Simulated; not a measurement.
# HgTe (I-4m2): settings compared

The runs below take HgTe through band structure, single point, equation of state, with r2SCAN, PBEsol.

Everything below comes from runs of the program. Logs are shortened: lines on timing, memory, paths and dates and some standing lists are left out, and cuts for length are marked.

## Step 1: Starting point

Symmetry: I-4m2, No. 119, tetragonal system. Conventional cell: a = 6.091 Å, b = 6.091 Å, c = 3.119 Å, α = 90.00°, β = 90.00°, γ = 90.00°. Hg (site symmetry -4m2) has 2 Hg at 3.12 Å and 4 Te at 3.14 Å as nearest neighbours. Around Te (site symmetry -4m2) lie 2 Te at 3.12 Å and 4 Hg at 3.14 Å.

Measurements of this composition are mostly on another form, of space group No. 216.

## Step 2: Band structure, r2SCAN

input.yaml

```yaml
crystal:
  lattice:
    - [-3.045603, 3.045603, 1.55941]
    - [3.045603, -3.045603, 1.55941]
    - [3.045603, 3.045603, -1.55941]
  atoms:
    - { symbol: Hg, position: [0.75, 0.25, 0.5] }
    - { symbol: Te, position: [0.0, 0.0, 0.0] }
hamiltonian:
  xc: r2scan
  pseudopotentials: { kind: paw }
kpoints:
  mp_grid: { grid: [10, 10, 10] }
  band_path:
    path:
      - [[0.0, 0.0, 0.0], [0.0, 0.0, 0.5], [-0.5, 0.5, 0.5], [0.0, 0.0, 0.0], [0.3155411497, 0.3155411497, -0.3155411497], [0.25, 0.25, 0.25], [0.0, 0.5, 0.0], [-0.3155411497, 0.6844588503, 0.3155411497], [-0.5, 0.5, 0.5]]
      - [[0.0, 0.0, 0.5], [0.25, 0.25, 0.25]]
    npoints: 14
scf:
  occupations: { method: fermi_dirac, width: 0.05 }
  n_extra_bands: 6
output:
  forces: true
  stress: true
  eigenvalues: true
  fatbands: false
```

Potentials or basis: built-in PAW.

The run is started by

```sh
dft run input.yaml --threads 2 --pin off --max-ram 5632MiB --backend cpu --events-out ev --progress --plain --runs-dir out
```

What it wrote:

```text
Warning: RAYON_NUM_THREADS=2 ignored (pool sized by the plan → 2); use --threads N
scf.n_extra_bands = 6 over 18 filled bands (N_el = 36.0): the run solves 24 bands
Engine: dft, aarch64-unknown-linux-gnu
Pseudopotentials: kind: paw
Pseudopotential: Hg, paw, valence charge 20, recommended cutoff 500 eV (meta_gga), Hg.paw
Pseudopotential: Te, paw, valence charge 16, recommended cutoff 500 eV (meta_gga), Te.paw
Functional definition: r2SCAN
  parameter k0 = 0.174
  parameter k1 = 0.065
  parameter a1 = 4.9479
  exchange = r2scan_x(k0 = k0, k1 = k1, a1 = a1)
  correlation = r2scan_c
Crystal: 2 atoms, lattice volume = 57.858 Å³
Basis set: ecut = 500 eV, 1501 PW (Γ), exchange–correlation on 144×144×144 points (64 copies of the dense FFT grid, shifted against one another)
Bands: 24, of which v1, the nominal top of the filled ones, is band 18 counted from 1 (17 counted from 0)
Symmetry: 8 space group operations
Space group: I-4m2 (ITA 119), of the structure as read, at distance tolerance 3.9e-5 Å
k-points: 102 of 1000 (time reversal used)
Non-local potential: Hg, projectors of the file, l = 0: 3, l = 1: 2, l = 2: 2, l = 3: 1
Non-local potential: Te, projectors of the file, l = 0: 2, l = 1: 2, l = 2: 2, l = 3: 2
PAW form: soft (Blöchl's): semilocal exchange-correlation on the pseudo side does not see the compensation charge
PAW frozen core: Hg, regenerated for the run's functional (the file was generated under x = pbe(κ = 0.804, μ = 0.2195149727645171), c = pbe(β = 0.06672455060314922))
PAW frozen core: Te, regenerated for the run's functional (the file was generated under x = pbe(κ = 0.804, μ = 0.2195149727645171), c = pbe(β = 0.06672455060314922))
PAW one-centre angular grid: Hg, 590 points (default); XC on 160 Gauss nodes
PAW one-centre angular grid: Te, 590 points (default); XC on 160 Gauss nodes
Initial density: superposition of atomic densities (neutral atoms: chi_scale 0, normalization atom), corrected by the library's trained network
Initial wavefunctions: pseudopotential atomic-orbital guess
Functional: x = r2scan, c = r2scan; τ floored in thin density (d = 2e-4 eV/Å³)
SCF iter   1: F=—  HF=-20822.587354 eV  |F-HF|=—  |Δ(HF+E_count)|=         —  Δρ=6.77e-3  dr2=2.27e-2  dr2_τ=8.42e-3  ethr=1.77e-3  ⟨swp⟩=6.5  Hψ=11926  notcnv=0  defer=14
preconditioner: auto → Kerker (q_TF=auto, 2.521 Å⁻¹)  [metal: Δε(μ)=0.040 eV  Ē_g=12.573 eV  σ=0.050 eV  W_gap=0.19  n_scr=16 (ndim 8)  ℏωp=20.7 eV  f_vac=0.000  D(μ)=1.18/eV (n_scr^D=4)]
SCF iter   2: F=—  HF=-20822.587501 eV  |F-HF|=—  |Δ(HF+E_count)|=   1.47e-4  Δρ=3.73e-3  dr2=8.16e-3  dr2_τ=6.09e-4  ethr=6.31e-5  ⟨swp⟩=2.2  Hψ=4533  notcnv=0  defer=137
SCF iter   3: F=—  HF=-20822.586891 eV  |F-HF|=—  |Δ(HF+E_count)|=   6.10e-4  Δρ=8.33e-4  dr2=1.07e-3  dr2_τ=2.06e-5  ethr=2.27e-5  ⟨swp⟩=2.6  Hψ=3252  notcnv=0  defer=137
SCF iter   4: F=—  HF=-20822.586856 eV  |F-HF|=—  |Δ(HF+E_count)|=   3.47e-5  Δρ=3.29e-4  dr2=3.91e-5  dr2_τ=5.66e-6  ethr=2.97e-6  ⟨swp⟩=2.0  Hψ=3164  notcnv=0  defer=137
SCF iter   5: F=—  HF=-20822.586899 eV  |F-HF|=—  |Δ(HF+E_count)|=   4.29e-5  Δρ=9.52e-5  dr2=7.64e-6  dr2_τ=1.43e-7  ethr=1.09e-7  ⟨swp⟩=2.0  Hψ=3703  notcnv=0  defer=137
SCF iter   6: F=—  HF=-20822.586902 eV  |F-HF|=—  |Δ(HF+E_count)|=   2.71e-6  Δρ=3.37e-5  dr2=8.82e-7  dr2_τ=3.20e-8  ethr=2.12e-8  ⟨swp⟩=2.0  Hψ=3751  notcnv=0  defer=137
SCF iter   7: F=-20822.586902 eV  HF=-20822.586902 eV  |F-HF|=2.40e-8  |Δ(HF+E_count)|=   3.60e-7  Δρ=1.04e-5  dr2=8.31e-8  dr2_τ=1.29e-9  ethr=2.78e-10  ⟨swp⟩=7.8  Hψ=13531  notcnv=0
SCF 1 converged in 7 iterations: F = -20822.586902 eV  dr2 = 8.31e-8
NSCF: frozen V_eff on 128 k-points
SCF converged after 7 iterations
Free energy (F): -20822.586902 eV
Harris-Foulkes:  -20822.586902 eV  (|F-HF|=2.40e-8)
Internal energy: -20822.577092 eV  (E = F + TS)
E sigma→0 (E₀):  -20822.581997 eV
Entropy (-TS):   -0.009810 eV (-4.905 meV/atom)
Fermi energy:    10.902701 eV
--- Per-component energies (eV) ---
  E_band       = -720.543824
  E_kinetic    = 783.205663
  E_local      = -3999.684263  (includes V_loc(G=0)·N_el)
  E_nonlocal   = -235.969342
  E_hartree    = 1978.929046
  E_xc         = -322.554536
  E_vxc        = -400.375090  (∫ρ·V_xc dr)
  E_paw        = -14658.136435  (= ΣΔE_a)
  E_vpaw       = -852.454922  (= ΣTr[D̂ρ^β])
  E_aug_tail   = 0.000348  (compensation charges beyond the density's cutoff)
  E_vtau       = 26.862046  (kinetic-family band-sum trace: ∫τ·v_τ [+ j·A + Jᵃ·Aᵃ] dr)
  E_ewald      = -4368.503501
  E_core_change = 0.135928  (= ΣΔE_core)
  E_smearing   = -0.009810  (= −TS)
  E_closure    = 0.000000  (closes the sum)
  Σ components = -20822.586902   (vs F -20822.586902, Δ=0.00e0)
--- Forces (eV/Å), atoms counted from 1 ---
  atom   1  Hg    -0.00000000     0.00000000     0.00000000
  atom   2  Te     0.00000000     0.00000000     0.00000000
  max |Σ_I F_I| component: 6.07e-18 eV/Å
--- Stress (GPa, compression-positive) ---
       -2.649741       0.000000       0.000000
        0.000000      -2.649741       0.000000
        0.000000       0.000000       2.062916
  P = ⅓ Tr σ = -1.0789 GPa (-10.789 kbar)
--- Band table (eV; the first three rows and the last of 102) ---
  k-point 0: bands = ["-106.2340", "-54.0853", "-54.0612", "-54.0612", "-27.0045", "-26.9292", "-26.9292", "-26.8886", "-26.8884", "-2.0294", "3.0543", "3.7882", "3.8545", "4.2618", "4.2618", "7.4830", "8.3128", "8.3128", "14.5977", "15.8759", "18.2000", "18.2000", "20.6528", "21.5588"]
  k-point 1: bands = ["-106.2340", "-54.0853", "-54.0612", "-54.0612", "-27.0045", "-26.9292", "-26.9292", "-26.8886", "-26.8883", "-1.9859", "3.0527", "3.7915", "3.8180", "4.2615", "4.2686", "6.7172", "8.4335", "9.0954", "14.5638", "15.9403", "17.6119", "17.8550", "20.6565", "22.2299"]
  k-point 2: bands = ["-106.2340", "-54.0853", "-54.0612", "-54.0612", "-27.0045", "-26.9293", "-26.9292", "-26.8886", "-26.8881", "-1.8658", "3.0477", "3.7298", "3.7880", "4.2615", "4.2838", "5.7669", "8.7666", "10.1127", "14.4728", "15.6784", "16.5136", "17.7737", "20.6152", "22.7384"]
  k-point 101: bands = ["-106.2340", "-54.0853", "-54.0613", "-54.0613", "-27.0044", "-26.9290", "-26.9290", "-26.8891", "-26.8870", "-1.4052", "3.0188", "4.0656", "4.2920", "4.2920", "4.3831", "6.4222", "6.4273", "6.4273", "14.2479", "18.6847", "19.4477", "19.4477", "23.5380", "24.9139"]
```

It took 42 s on 2 threads of Arm Neoverse N1, shared host; peak memory 0.64 GiB.

Results:

```yaml
Free_energy: -20822.5869 eV
Pressure: -1.1 GPa
Band_gap_on_the_k_mesh: none (metal or under the smearing width)
```

Levels at the corners of the path, in eV from the Fermi level:
| point | band 14 | band 15 | band 16 | band 17 | band 18 | band 19 | band 20 | band 21 | band 22 | band 23 |
| --- | --- | --- | --- | --- | --- | --- | --- | --- | --- | --- |
| Γ | -6.64 | -6.64 | -3.42 | -2.59 | -2.59 | 3.69 | 4.97 | 7.30 | 7.30 | 9.75 |
| X | -6.61 | -6.59 | -6.39 | -1.03 | 1.56 | 2.32 | 3.06 | 3.69 | 9.45 | 10.87 |
| M | -6.61 | -6.52 | -4.48 | -4.48 | -4.48 | 3.35 | 7.78 | 8.54 | 8.54 | 12.64 |
| Γ | -6.64 | -6.64 | -3.42 | -2.59 | -2.59 | 3.69 | 4.97 | 7.30 | 7.30 | 9.75 |
| Z | -6.82 | -6.41 | -3.93 | -2.30 | -2.30 | -2.07 | 4.33 | 6.06 | 6.06 | 9.89 |
| P | -6.87 | -6.66 | -4.79 | -2.99 | -1.83 | 2.35 | 3.34 | 5.72 | 6.43 | 8.13 |
| N | -6.85 | -6.57 | -4.79 | -2.08 | -1.21 | 0.00 | 3.41 | 4.14 | 6.25 | 8.62 |
| Z1 | -6.82 | -6.41 | -3.93 | -2.30 | -2.30 | -2.07 | 4.33 | 6.06 | 6.06 | 9.89 |
| M | -6.61 | -6.52 | -4.48 | -4.48 | -4.48 | 3.35 | 7.78 | 8.54 | 8.54 | 12.64 |
| X | -6.61 | -6.59 | -6.39 | -1.03 | 1.56 | 2.32 | 3.06 | 3.69 | 9.45 | 10.87 |
| P | -6.87 | -6.66 | -4.79 | -2.99 | -1.83 | 2.35 | 3.34 | 5.72 | 6.43 | 8.13 |

Caveat: spin-orbit coupling is left out, which moves the levels of the heavy elements; the PAW data sets come from PBE, with cores solved anew for the run's functional, which leaves a small shift of forces and pressure.

## Step 3: Single point, r2SCAN, 27.19 Å³/atom (volume scaled by 0.94)

input.yaml

```yaml
crystal:
  lattice:
    - [-2.9834303915, 2.9834303915, 1.5275763738]
    - [2.9834303915, -2.9834303915, 1.5275763738]
    - [2.9834303915, 2.9834303915, -1.5275763738]
  atoms:
    - { symbol: Hg, position: [0.75, 0.25, 0.5] }
    - { symbol: Te, position: [0.0, 0.0, 0.0] }
hamiltonian:
  xc: r2scan
  pseudopotentials: { kind: paw }
kpoints:
  mp_grid: { grid: [10, 10, 10] }
scf:
  occupations: { method: fermi_dirac, width: 0.05 }
output:
  forces: true
  stress: true
  eigenvalues: true
```

Potentials or basis: built-in PAW.

The run is started by

```sh
dft run input.yaml --threads 2 --pin off --max-ram 5632MiB --backend cpu --events-out ev --progress --plain --runs-dir out
```

Run time: 20 s. Hardware: 2 threads of Arm Neoverse N1, shared host; peak memory 0.62 GiB.

The run converged. Its results:

* Free energy: -20822.5796 eV
* Pressure: 1.9 GPa
* Band gap on the k mesh: none (metal or under the smearing width)

Caveat: the PAW data sets come from PBE, with cores solved anew for the run's functional, which leaves a small shift of forces and pressure.

## Step 4: Single point, r2SCAN, 27.77 Å³/atom (volume scaled by 0.96)

Edit input.yaml of step 3 so:

```diff
@@ -2,5 +2,5 @@
   lattice:
-    - [-2.9834303915, 2.9834303915, 1.5275763738]
-    - [2.9834303915, -2.9834303915, 1.5275763738]
-    - [2.9834303915, 2.9834303915, -1.5275763738]
+    - [-3.0044411569, 3.0044411569, 1.5383343083]
+    - [3.0044411569, -3.0044411569, 1.5383343083]
+    - [3.0044411569, 3.0044411569, -1.5383343083]
   atoms:
```

The run is started by

```sh
dft run input.yaml --threads 2 --pin off --max-ram 5632MiB --backend cpu --events-out ev --progress --plain --runs-dir out
```

Wall time 21 s (2 threads of Arm Neoverse N1, shared host); peak memory 0.62 GiB.

The run converged. Its results:

- Free energy: -20822.5895 eV
- Pressure: 0.8 GPa
- Band gap on the k mesh: none (metal or under the smearing width)

Caveat: the PAW data sets come from PBE, with cores solved anew for the run's functional, which leaves a small shift of forces and pressure.

## Step 5: Single point, r2SCAN, 28.35 Å³/atom (volume scaled by 0.98)

Edit input.yaml of step 4 so:

```diff
@@ -2,5 +2,5 @@
   lattice:
-    - [-3.0044411569, 3.0044411569, 1.5383343083]
-    - [3.0044411569, -3.0044411569, 1.5383343083]
-    - [3.0044411569, 3.0044411569, -1.5383343083]
+    - [-3.0251620955, 3.0251620955, 1.5489438457]
+    - [3.0251620955, -3.0251620955, 1.5489438457]
+    - [3.0251620955, 3.0251620955, -1.5489438457]
   atoms:
```

The run is started by

```sh
dft run input.yaml --threads 2 --pin off --max-ram 5632MiB --backend cpu --events-out ev --progress --plain --runs-dir out
```

Run time: 23 s. Hardware: 2 threads of Arm Neoverse N1, shared host; peak memory 0.63 GiB.

Results (log left out):

* Free energy: -20822.5916 eV
* Pressure: -0.2 GPa
* Band gap on the k mesh: none (metal or under the smearing width)

Caveat: the PAW data sets come from PBE, with cores solved anew for the run's functional, which leaves a small shift of forces and pressure.

## Step 6: Single point, r2SCAN, 28.93 Å³/atom

Edit input.yaml of step 5 so:

```diff
@@ -2,5 +2,5 @@
   lattice:
-    - [-3.0251620955, 3.0251620955, 1.5489438457]
-    - [3.0251620955, -3.0251620955, 1.5489438457]
-    - [3.0251620955, 3.0251620955, -1.5489438457]
+    - [-3.045603, 3.045603, 1.55941]
+    - [3.045603, -3.045603, 1.55941]
+    - [3.045603, 3.045603, -1.55941]
   atoms:
```

Potentials or basis: built-in PAW.

The run is started by

```sh
dft run input.yaml --threads 2 --pin off --max-ram 5632MiB --backend cpu --events-out ev --progress --plain --runs-dir out
```

Run time: 24 s. Hardware: 2 threads of Arm Neoverse N1, shared host; peak memory 0.63 GiB.

It converged, with:

```
Free energy            : -20822.5869 eV
Pressure               : -1.1 GPa
Band gap on the k mesh : none (metal or under the smearing width)
```

Caveat: the PAW data sets come from PBE, with cores solved anew for the run's functional, which leaves a small shift of forces and pressure.

## Step 7: Single point, r2SCAN, 29.51 Å³/atom (volume scaled by 1.02)

Edit input.yaml of step 6 so:

```diff
@@ -2,5 +2,5 @@
   lattice:
-    - [-3.045603, 3.045603, 1.55941]
-    - [3.045603, -3.045603, 1.55941]
-    - [3.045603, 3.045603, -1.55941]
+    - [-3.0657731441, 3.0657731441, 1.5697375195]
+    - [3.0657731441, -3.0657731441, 1.5697375195]
+    - [3.0657731441, 3.0657731441, -1.5697375195]
   atoms:
@@ -19 +19,5 @@
   eigenvalues: true
+  write_density: true
+  write_potential: true
+  elf: true
+  volumetric_format: npy
```

The run is started by

```sh
dft run input.yaml --threads 2 --pin off --max-ram 5632MiB --backend cpu --events-out ev --progress --plain --runs-dir out
```

Wall time 31 s (2 threads of Arm Neoverse N1, shared host); peak memory 0.63 GiB.

Results (log left out):

| Property | Result |
| --- | --- |
| Free energy | -20822.5762 eV |
| Pressure | -1.9 GPa |
| Band gap on the k mesh | none (metal or under the smearing width) |

Caveat: the PAW data sets come from PBE, with cores solved anew for the run's functional, which leaves a small shift of forces and pressure.

## Step 8: Single point, r2SCAN, 30.09 Å³/atom (volume scaled by 1.04)

Edit input.yaml of step 7 so:

```diff
@@ -2,5 +2,5 @@
   lattice:
-    - [-3.0657731441, 3.0657731441, 1.5697375195]
-    - [3.0657731441, -3.0657731441, 1.5697375195]
-    - [3.0657731441, 3.0657731441, -1.5697375195]
+    - [-3.0856813198, 3.0856813198, 1.5799309059]
+    - [3.0856813198, -3.0856813198, 1.5799309059]
+    - [3.0856813198, 3.0856813198, -1.5799309059]
   atoms:
```

The run is started by

```sh
dft run input.yaml --threads 2 --pin off --max-ram 5632MiB --backend cpu --events-out ev --progress --plain --runs-dir out
```

Run time: 32 s. Hardware: 2 threads of Arm Neoverse N1, shared host; peak memory 0.64 GiB.

The run converged. Its results:

* Free energy: -20822.5603 eV
* Pressure: -2.5 GPa
* Band gap on the k mesh: none (metal or under the smearing width)

Caveat: the PAW data sets come from PBE, with cores solved anew for the run's functional, which leaves a small shift of forces and pressure.

## Step 9: Single point, r2SCAN, 30.66 Å³/atom (volume scaled by 1.06)

input.yaml

```yaml
crystal:
  lattice:
    - [-3.1053358708, 3.1053358708, 1.5899944314]
    - [3.1053358708, -3.1053358708, 1.5899944314]
    - [3.1053358708, 3.1053358708, -1.5899944314]
  atoms:
    - { symbol: Hg, position: [0.75, 0.25, 0.5] }
    - { symbol: Te, position: [0.0, 0.0, 0.0] }
hamiltonian:
  xc: r2scan
  pseudopotentials: { kind: paw }
kpoints:
  mp_grid: { grid: [10, 10, 10] }
scf:
  occupations: { method: fermi_dirac, width: 0.05 }
output:
  forces: true
  stress: true
  eigenvalues: true
```

Potentials or basis: built-in PAW.

The run is started by

```sh
dft run input.yaml --threads 2 --pin off --max-ram 5632MiB --backend cpu --events-out ev --progress --plain --runs-dir out
```

Run time: 27 s. Hardware: 2 threads of Arm Neoverse N1, shared host; peak memory 0.64 GiB.

It converged, with:

| Quantity | Value |
| --- | --- |
| Free energy | -20822.5397 eV |
| Pressure | -3.1 GPa |
| Band gap on the k mesh | none (metal or under the smearing width) |

Caveat: the PAW data sets come from PBE, with cores solved anew for the run's functional, which leaves a small shift of forces and pressure.

## Step 10: Equation of state, r2SCAN

This step only gathers the single runs of the series.

Results:

```yaml
Equilibrium_volume: 28.23 Å³/atom
Bulk_modulus_at_fixed_shape_and_positions: 47 GPa
Pressure_derivative_of_the_bulk_modulus: 5.2
```

Energy against volume, from the lowest point:
```
volume (Å³/atom)  energy (meV/atom)
          27.193               5.98
          27.772               1.06
          28.351               0.00
          28.929               2.34
          29.508               7.66
          30.086              15.63
          30.665              25.91
```

Caveat: the cell was scaled at fixed shape and fractional positions, which overstates the stiffness of a crystal with free parameters, most of all of layers and chains; the PAW data sets were made with another functional, which shifts forces and pressure a little. The run has no spin-orbit coupling, so splittings on Hg, Te are missing.

(Part 1 of 2 ends here.)
